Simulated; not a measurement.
**ZnH$_{2}$O$_{2}$ (P-3m1), stationary points along a deformation path**

Theory: DFT LDA, scalar-relativistic, plane waves, PAW. Settings: plane waves to 420 eV, k-mesh 12×12×8 (Γ-centred), Gaussian smearing 0.05 eV. No spin polarisation. Energies are free energies at this smearing, counted from the undisturbed cell; pressure is positive in compression.

The starting cell (as given, not relaxed at this level; it stands at -8.6 GPa, and it needn't be the usual structure):

```xyz
5
Lattice="3.2393 0.0000 0.0000 -1.6197 2.8053 0.0000 0.0000 0.0000 4.5160" Properties=species:S:1:pos:R:3 pbc="T T T"
Zn    0.0000    0.0000    0.0000
H     1.6197    0.9351    2.4914
H     0.0000    1.8702    2.0246
O     1.6197    0.9351    3.4674
O     0.0000    1.8702    1.0486
```

The cell holds layers and no dispersion correction was added, so their binding is poorly described.

At fixed volume and fractional coordinates, lengths along (0.000, 0.000, 1.000) are scaled against those across it; ρ is that ratio over its starting value. V = 8.208 Å³/atom. Δσ is the stress along the axis less the mean stress across it (compression positive).

| ρ | ΔE (meV/atom) | Δσ (GPa) | space group |
| --- | --- | --- | --- |
| 0.800 | 339.9 | 89.06 | P-3m1 |
| 0.850 | 182.2 | 63.61 | P-3m1 |
| 0.920 | 52.1 | 33.13 | P-3m1 |
| 0.960 | 15.2 | 17.88 | P-3m1 |
| 1.000 | 0.0 | 3.97 | P-3m1 |
| 1.050 | 6.6 | -11.76 | P-3m1 |
| 1.100 | 36.6 | -25.84 | P-3m1 |
| 1.200 | 149.9 | -49.90 | P-3m1 |
| 1.300 | 313.6 | -69.47 | P-3m1 |

Question: How does the stress give the slope of the energy, and where is the energy stationary?

Answer: Along the path d ln(length) is 2/3 d ln ρ on the axis and −1/3 d ln ρ across it, so dE/d ln ρ = −(2/3) V Δσ: the energy falls with ρ where Δσ is positive. Δσ vanishes or changes sign between ρ = 1.000 and 1.050, a minimum (near 1.01 by linear interpolation). Pairs of stationary points between two samples would go unseen, and could change a minimum read from distant neighbours into a maximum.

Question: Integrate that slope from ρ = 1 to 0.850 by the trapezoid rule.

Answer: With V/N in Å³ and 1 eV/Å³ = 160.2 GPa the slopes at ρ = 1.000, 0.960, 0.920, 0.850 are -136, -611, -1131, -2173 meV/atom per unit of ln ρ. The steps add 15.2 + 37.1 + 130.7 = 183.0 meV/atom, against 182.2 from the energies; the trapezoid rule misses the curvature of the slope within each step.

Forces appear on the atoms along this scan, and letting them relax would lower the energy and soften the response.

Time and hardware: 9 of the runs behind this (LDA single point; inputs of 5 atoms) took 4.9 to 5.6 s of wall time each (median 5.1 s), on one thread (processor not recorded). The program was a development build.
